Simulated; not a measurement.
SrAlSi: projected DOS by orbital

```xyz
3
Lattice="4.2498 0.0000 0.0000 -2.1249 3.6804 0.0000 0.0000 0.0000 4.7795" Properties=species:S:1:pos:R:3 pbc="T T T"
Sr    0.0000    0.0000    0.0000
Al    2.1249    1.2268    2.3897
Si    0.0000    2.4536    2.3897
```

Atom numbers follow the list: Sr1, Al2, Si3.

Structure from Materials Project entry mp-3698 (possibly hypothetical), not relaxed further.

The calculation used an electronic-structure code, DFT, LDA, all-electron LAPW, scalar-relativistic.

Settings: a Γ-centred 9×9×7 k mesh, Fermi–Dirac smearing of 0.05 eV, basis error target 0.5 meV/atom, no spin polarisation.

States per eV for one atom of each kind, in 0.4 eV bins named by their centres, from the Fermi level, projected on a minimal set of Löwdin-orthogonalised atomic shells; orbitals are real harmonics on the Cartesian axes, equal curves share a column, and empty bins are left out, as is all above 2.3 eV, near the top of the computed bands.

Al2 3p:

```
# E all pz px=py
-9.5 0.01 0.00 0.01
-9.1 0.08 0.00 0.04
-8.7 0.16 0.00 0.08
-8.3 0.29 0.00 0.14
-7.9 0.47 0.00 0.24
-7.5 0.01 0.00 0.01
-5.9 0.03 0.00 0.02
-5.5 0.14 0.00 0.07
-5.1 0.09 0.00 0.05
-4.7 0.08 0.00 0.04
-4.3 0.08 0.01 0.04
-3.9 0.20 0.08 0.06
-3.5 0.35 0.09 0.13
-3.1 0.50 0.12 0.19
-2.7 0.60 0.16 0.22
-2.3 0.64 0.19 0.22
-1.9 0.68 0.36 0.16
-1.5 0.51 0.33 0.09
-1.1 0.11 0.09 0.01
-0.7 0.53 0.52 0.00
-0.3 0.52 0.47 0.03
0.1 0.49 0.39 0.05
0.5 0.27 0.18 0.05
0.9 0.33 0.17 0.08
1.3 0.50 0.25 0.13
1.7 0.42 0.10 0.16
2.1 0.37 0.12 0.13
```

Si3 3p:

```
# E all pz px=py
-9.1 0.02 0.00 0.01
-8.7 0.04 0.00 0.02
-8.3 0.06 0.00 0.03
-7.9 0.04 0.00 0.02
-5.9 0.21 0.00 0.10
-5.5 0.63 0.00 0.31
-5.1 0.30 0.00 0.15
-4.7 0.22 0.00 0.11
-4.3 0.19 0.00 0.09
-3.9 0.29 0.08 0.11
-3.5 0.46 0.09 0.18
-3.1 0.70 0.16 0.27
-2.7 0.87 0.22 0.32
-2.3 1.06 0.36 0.35
-1.9 1.51 0.95 0.28
-1.5 1.32 0.96 0.18
-1.1 0.15 0.09 0.03
-0.7 0.12 0.11 0.01
-0.3 0.23 0.17 0.03
0.1 0.31 0.18 0.07
0.5 0.26 0.13 0.06
0.9 0.24 0.11 0.06
1.3 0.31 0.13 0.09
1.7 0.26 0.07 0.10
2.1 0.25 0.08 0.09
```

Sr1 5s:

```
# E all
-9.5 0.06
-9.1 0.08
-8.7 0.05
-8.3 0.03
-7.9 0.01
-5.9 0.01
-5.5 0.02
-5.1 0.01
-4.7 0.01
-4.3 0.01
-3.9 0.06
-3.5 0.06
-3.1 0.07
-2.7 0.07
-2.3 0.07
-1.9 0.08
-1.5 0.02
-1.1 0.01
-0.7 0.05
-0.3 0.05
0.1 0.11
0.5 0.10
0.9 0.05
1.3 0.11
1.7 0.11
2.1 0.19
```

Al2 3s:

```
# E all
-9.5 0.08
-9.1 0.22
-8.7 0.22
-8.3 0.20
-7.9 0.15
-5.9 0.20
-5.5 0.56
-5.1 0.23
-4.7 0.15
-4.3 0.10
-3.9 0.07
-3.5 0.06
-3.1 0.07
-2.7 0.07
-2.3 0.05
-1.9 0.02
-0.7 0.01
-0.3 0.05
0.1 0.07
0.5 0.07
0.9 0.17
1.3 0.24
1.7 0.18
2.1 0.14
```

Si3 3s:

```
# E all
-9.5 0.12
-9.1 0.37
-8.7 0.46
-8.3 0.65
-7.9 0.94
-7.5 0.03
-5.9 0.01
-5.5 0.08
-5.1 0.07
-4.7 0.06
-4.3 0.06
-3.9 0.05
-3.5 0.05
-3.1 0.05
-2.7 0.04
-2.3 0.03
-1.9 0.01
-0.3 0.04
0.1 0.05
0.5 0.05
0.9 0.12
1.3 0.17
1.7 0.13
2.1 0.11
```

Time and hardware: the run behind this (3 atoms in its input) took 13 s (wall time) on one thread (processor not recorded). The program was a development build.
